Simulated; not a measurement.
# Energy landscape near a Cu3Pd structure

Level of theory: DFT PBE, scalar-relativistic, plane waves, PAW.

Plane waves to 420 eV, a k mesh through Γ of 10×10×10 on the computed 4-atom cell and Gaussian smearing (0.10 eV); no spin polarisation.

Reference cell:

```
Cu Pd
1.0
     3.69700    0.00000    0.00000
     0.00000    3.69700    0.00000
     0.00000    0.00000    3.65900
Cu Pd
3 1
Cartesian
  0.0000 1.8485 1.8295
  1.8485 0.0000 1.8295
  1.8485 1.8485 0.0000
  0.0000 0.0000 0.0000
```

Each variant moves atoms of this cell by the vectors given, if any (Å), and then applies a symmetric strain (tensor components, Cartesian axes). The reference cell isn't relaxed at this level. Energies are per atom at zero smearing, counted from the lowest variant. Pressure is positive in compression.

1. strain (xx yy zz yz xz xy, %) 1.65 3.21 0.41 0.60 0.22 2.00
2. strain (xx yy zz yz xz xy, %) 1.22 -2.94 -2.08 -3.00 1.91 -2.92; moves: Cu1 (0.021, -0.002, -0.017); Cu2 (-0.034, 0.024, 0.027); Cu3 (0.006, -0.006, -0.006); Pd4 (0.007, -0.016, -0.004)
3. strain (xx yy zz yz xz xy, %) 2.14 -1.07 0.05 2.00 -1.25 -0.17
4. strain (xx yy zz yz xz xy, %) -3.62 2.61 1.40 0.00 -4.00 0.00

**Question.** Order the variants by energy, lowest first.

**Answer.** 1 (0.0 meV/atom), 3 (3.0 meV/atom), 4 (26.9 meV/atom), 2 (65.7 meV/atom).

**Question.** Order them by pressure, highest first.

**Answer.** 2 (14.12 GPa), 4 (5.54 GPa), 3 (3.22 GPa), 1 (-2.98 GPa).

Run times: 4 timed runs behind this (PBE single point; inputs of 4 atoms) took 28 s to 1.7 min of wall time each, on one thread (processor not recorded). The program was a development build.
